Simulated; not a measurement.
A run on Al₂O₃ that went wrong

The input below was meant for crystalline Al₂O₃, with PBE, plane waves and PAW.

```yaml
crystal:
  lattice:
    - [1.500843248, 0.8665122532, 5.76671378]
    - [-1.500843248, 0.8665122532, 5.76671378]
    - [0.0, -1.7330245065, 5.76671378]
  atoms:
    - { symbol: Al, position: [0.80706128, 0.80706128, 0.80706128] }
    - { symbol: Al, position: [0.30673961, 0.30673961, 0.30673961] }
    - { symbol: O, position: [0.97182741, 0.97182741, 0.97182741] }
    - { symbol: O, position: [0.41787587, 0.41787587, 0.41787587] }
    - { symbol: O, position: [0.19349481, 0.19349481, 0.19349481] }
basis:
  ecutwfc: 420
kpoints:
  mp_grid: { grid: [12, 12, 12] }
hamiltonian:
  xc: hse
scf:
  occupations: { method: gaussian, width: 0.02 }
output:
  forces: true
  stress: true
  eigenvalues: true
```

Command:

```bash
dft run input.yaml --threads 1 --pin off --max-ram 2560MiB --backend cpu --events-out ev --progress --plain --runs-dir out
```

From the log:

```text
Error: YAML parse error: error: line 17 column 7: hamiltonian.xc: unknown variant `hse`, expected one of `lda`, `lda-pw`, `pw92`, `pbe`, `pbesol`, `rpbe`, `revpbe`, `blyp`, `pbe0`, `revpbe0`, `b3lyp`, `b3lyp5`, `hse06`, `wpbeh`, `hiss`, `lc_wpbe`, `cam_b3lyp`, `hf`, `r2scan`, `r2scanh`, `r2scan0`, `r2scan50`
  --> <input>:17:7
   |
15 |   mp_grid: { grid: [12, 12, 12] }
16 | hamiltonian:
17 |   xc: hse
   |       ^ hamiltonian.xc: unknown variant `hse`, expected one of `lda`, `lda-pw`, `pw92`, `pbe`, `pbesol`, `rpbe`, `revpbe`, `blyp`, `pbe0`, `revpbe0`, `b3lyp`, `b3lyp5`, `hse06`, `wpbeh`, `hiss`, `lc_wpbe`, `cam_b3lyp`, `hf`, `r2scan`, `r2scanh`, `r2scan0`, `r2scan50`
18 | scf:
19 |   occupations: { method: gaussian, width: 0.02 }
   |
```

Task: What is the cause?
A. A functional's name that the program doesn't know
B. A charge on a gapped cell under fixed occupations
C. No empty bands beside a smearing
D. Cartesian positions typed as fractional ones
E. A Hubbard U on a shell that the atom lacks

Result: A. The name isn't in the program's list. The cure is a listed name.

Fix:

```diff
 hamiltonian:
-  xc: hse
+  xc: pbe
```

With the mended input the run converges and gives a largest force of 0.078 eV/Å, a pressure of 7.67 GPa.

Time of the mended run: 15 s on 1 thread of Intel(R) Xeon(R) Processor @ 2.70GHz (shared host), peak memory 0.46 GiB.

This form isn't the usual stable structure of the compound.